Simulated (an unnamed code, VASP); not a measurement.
**Cr: VASP beside the unnamed code**

INCAR

```
SYSTEM = Cr
PREC = Accurate
ENCUT = 520
EDIFF = 1E-7
ISMEAR = 0
SIGMA = 0.15
LREAL = .FALSE.
LASPH = .TRUE.
NELM = 60
ALGO = Normal
ISIF = 2
LWAVE = .FALSE.
LCHARG = .FALSE.
GGA = PE
NBANDS = 12
```

Contents of KPOINTS:

```
regular mesh
0
G
  24 24 24
  0 0 0
```

The input POSCAR:

```
Cr
1.0
   -1.3265940000      1.3265940000      1.4996280000
    1.3265940000     -1.3265940000      1.4996280000
    1.3265940000      1.3265940000     -1.4996280000
Cr
1
Direct
    0.0000000000      0.0000000000      0.0000000000
```

Input for the unnamed code:

```yaml
crystal:
  lattice:
    - [-1.326594, 1.326594, 1.499628]
    - [1.326594, -1.326594, 1.499628]
    - [1.326594, 1.326594, -1.499628]
  atoms:
    - { symbol: Cr, position: [0.0, 0.0, 0.0] }
basis:
  ecutwfc: 420
kpoints:
  mp_grid: { grid: [24, 24, 24] }
hamiltonian:
  xc: pbe
scf:
  occupations: { method: gaussian, width: 0.15 }
output:
  forces: true
  stress: true
  eigenvalues: true
```

Change from the starting cell: strain -0.080 along x and y, +0.040 along z, atoms carried along.

Alike in both runs: task single point; functional PBE; k mesh 24 × 24 × 24; occupations gaussian, width 0.15 eV; no spin polarisation.

|  | VASP | unnamed code |
| --- | --- | --- |
| version | VASP 6.6.1 | unnamed code |
| potentials or method | VASP PAW PBE potentials, release 64 (Cr_pv) | scalar-relativistic, plane waves, PAW |
| plane-wave cutoff (eV) | 520 | 420 |
| valence electrons in the cell | 12 | 14 |

|  | VASP | unnamed code | unnamed code less VASP |
| --- | --- | --- | --- |
| gap on the k mesh at the Fermi level (eV) | none | none | - |
| pressure (GPa) | 30.2 | 30.7 | +0.56 |
| largest component of the traceless stress (GPa) | 28.33 | 28.50 | +0.172 |

A gap of «none» marks a metal or a gap that the smearing closes. With one functional, cell and mesh, what is left measures potentials, basis and numerics. The two sets of potentials don't hold the same shells in valence.

Caveats: so large a pressure means that the cell lies far from this level's equilibrium, or that cutoff or potentials fall short (VASP); the run has no spin polarisation. Spin polarisation is off, so any magnetic state and its effect on volume and gap are missing.

How long it took:

- unnamed code: 6.1 s of wall time on 1 thread of an Arm Neoverse V2, started by `dft run input.yaml --threads 1 --pin off --max-ram 2560MiB --backend cpu --events-out ev --progress --plain --runs-dir out`.

Each run was timed once on a shared host, so it is rough. A time includes anything else that the run computed. The unnamed code was a development build. These times show the scale of the cost.
